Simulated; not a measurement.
# BaO: the cost of one run

Computed with an electronic-structure code (DFT PBE, scalar-relativistic, unless a step's input says otherwise).

### 1 The starting structure

Symmetry: Fm-3m, No. 225, cubic system. The conventional cell has a = 5.500 Å, b = 5.500 Å, c = 5.500 Å, α = 90.00°, β = 90.00°, γ = 90.00°. Ba (site symmetry m-3m) is surrounded by 6 O at 2.75 Å. O (site symmetry m-3m) is surrounded by 6 Ba at 2.75 Å.

As a file:

```cif
data_structure
_symmetry_space_group_name_H-M 'P 1'
_symmetry_Int_Tables_number 1
_cell_length_a 3.8891
_cell_length_b 3.8891
_cell_length_c 3.8891
_cell_angle_alpha 60.000
_cell_angle_beta 60.000
_cell_angle_gamma 60.000
_cell_volume 41.59
loop_
_atom_site_label
_atom_site_type_symbol
_atom_site_fract_x
_atom_site_fract_y
_atom_site_fract_z
_atom_site_occupancy
Ba1 Ba 0.00000 0.00000 0.00000 1
O1 O 0.50000 0.50000 0.50000 1
```

Atoms are numbered in the order of the input: Ba1, O2.

### 2 The deformed structure

Space group Fm-3m before, R-3m after.

### 3 Full-potential LAPW

The input, input.yaml:

```yaml
crystal:
  lattice:
    - [-0.055, 2.7225, 2.7225]
    - [2.7225, -0.055, 2.7225]
    - [2.7225, 2.7225, -0.055]
  atoms:
    - { symbol: Ba, position: [0.0, 0.0, 0.0] }
    - { symbol: O, position: [0.5, 0.5, 0.5] }
kpoints:
  mp_grid: { grid: [8, 8, 8] }
  band_path:
    path:
      - [0.0, 0.0, 0.0]
      - [0.5, 0.5, 0.5]
      - [0.2551801333, 0.5, 0.7448198667]
      - [-0.2551801333, 0.2551801333, 0.5]
      - [0.0, 0.0, 0.5]
      - [0.0, 0.0, 0.0]
      - [-0.3775900666, 0.0, 0.3775900666]
      - [0.0, 0.3775900666, 0.6224099334]
      - [0.0, 0.5, 0.5]
    npoints: 5
scf:
  occupations: { method: fermi_dirac, width: 0.02 }
hamiltonian:
  xc: pbe
  pseudopotentials: { kind: all_electron, lapw: { basis_error: 0.0005 } }
output:
  forces: true
  stress: true
  eigenvalues: true
```

The run is started by

```bash
> dft run input.yaml --threads 1 --pin off --max-ram 3072MiB --backend cpu --events-out ev --progress --plain --runs-dir out
```

Q: Estimate wall time and peak memory on 1 thread of AMD EPYC 7R43 (Zen 3), shared host.

About 23 s, with a peak of 0.39 GiB.
